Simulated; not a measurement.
Theory: DFT PBE, scalar-relativistic, plane waves, PAW. All cells share a 420 eV cutoff and Γ-centred k meshes spaced at most about 0.3 Å⁻¹ (2π included). No spin polarisation in the final relaxations.

These are static total energies at zero pressure.

Two forms of Al₂O₃ were relaxed alike.

A.

```cif
data_structure
_symmetry_space_group_name_H-M 'R3m:H'
_symmetry_Int_Tables_number 160
_cell_length_a 3.0346
_cell_length_b 3.0346
_cell_length_c 17.5063
_cell_angle_alpha 90.000
_cell_angle_beta 90.000
_cell_angle_gamma 120.000
_cell_volume 139.61
loop_
_atom_site_label
_atom_site_type_symbol
_atom_site_symmetry_multiplicity
_atom_site_Wyckoff_symbol
_atom_site_fract_x
_atom_site_fract_y
_atom_site_fract_z
_atom_site_occupancy
Al1 Al 3 a 0.00000 0.00000 0.19297 1
Al2 Al 3 a 0.66667 0.33333 0.02656 1
O1 O 3 a 0.00000 0.00000 0.02817 1
O2 O 3 a 0.33333 0.66667 0.24879 1
O3 O 3 a 0.66667 0.33333 0.13985 1
```

B.

```cif
data_structure
_symmetry_space_group_name_H-M 'Pmm2'
_symmetry_Int_Tables_number 25
_cell_length_a 3.0544
_cell_length_b 9.0944
_cell_length_c 3.5382
_cell_angle_alpha 90.000
_cell_angle_beta 90.000
_cell_angle_gamma 90.000
_cell_volume 98.29
loop_
_atom_site_label
_atom_site_type_symbol
_atom_site_symmetry_multiplicity
_atom_site_Wyckoff_symbol
_atom_site_fract_x
_atom_site_fract_y
_atom_site_fract_z
_atom_site_occupancy
Al1 Al 2 g 0.00000 0.78283 0.23827 1
Al2 Al 1 d 0.50000 0.50000 0.48736 1
Al3 Al 1 c 0.50000 0.00000 0.74108 1
O1 O 2 h 0.50000 0.31932 0.24990 1
O2 O 1 c 0.50000 0.00000 0.24123 1
O3 O 1 b 0.00000 0.50000 0.71347 1
O4 O 2 g 0.00000 0.85807 0.74191 1
```

Question: Which is lower in energy, and by how much?

Answer: A is lower, by 25 meV/atom. A has space group R3m (No. 160), 9.3 Å³/atom and a gap of 4.01 eV on its mesh; B has space group Pmm2 (No. 25), 9.8 Å³/atom and a gap of 3.67 eV. Counting O atoms around Al (those within 1.25 times the shortest such distance or 1.15 times the sum of covalent radii, 1.27 where that leaves under three; a plus sign parts nearer from farther groups; a slash parts the counts of unlike sites), A has Al 3+2/6 and B has Al 4/2+4. The denser one is the lower, and pressure would at first widen the difference. In A, Al on its first site is surrounded by 6 O at 1.98–2.01 Å; Al on its second site has 3 O at 1.75 Å and 2 O at 1.94–1.98 Å; O on its first site is surrounded by 3 Al at 1.75 Å; 2 more sites not described. In B, around Al on a site of symmetry m lie 4 O at 1.79–1.91 Å; Al on a site of symmetry mm2 has 2 O at 1.72 Å and 2 O at 1.85 Å; around O on a site of symmetry m lie 3 Al at 1.79–1.85 Å; 4 more sites not described. Origin: A is a Materials Project cell, relaxed; B is a cell as deposited in COD, relaxed. A third cell relaxed alike, in R-3c (a cell as deposited in COD), lies 91 meV/atom below the lower of the two.

Kohn–Sham gaps at this level usually fall short of measured ones.

A's advantage over B fits the preference of small, highly charged Al³⁺ for dense, highly coordinated oxide packing. A combines octahedral Al with five-coordinate Al, whereas most of the Al in B is four-coordinate. The shorter bonds at those sites recover part of the energy lost with the missing neighbours, but probably not enough to offset the poorer long-range electrostatics of the more open framework. The R-3c cell, the corundum structure with all Al octahedral, extends the pattern and is the known ground state of alumina. A is therefore only the better of two metastable candidates, lying 91 meV/atom above corundum.

Both gaps are those of ionic insulators, with a valence band edge of mainly O 2p character. Three-coordinate O, found in both structures but not in corundum, probably raises some of these states through a weaker local Madelung potential, which would narrow the gap relative to corundum. The energy ordering does not establish whether either structure is a true local minimum, which would require its phonons.

Cost: 3 of the runs behind this (PBE cell relaxation; inputs of 5 to 10 atoms) took 48 s to 2.9 min of wall time each, on one thread of Intel Xeon at 2.5 GHz (Skylake/Cascade Lake). Launch command: `dft run input.yaml --threads 1 --pin off --max-ram 2560MiB --backend cpu --events-out ev --progress --plain --runs-dir out`. The hosts were shared with other jobs. The program was a development build.
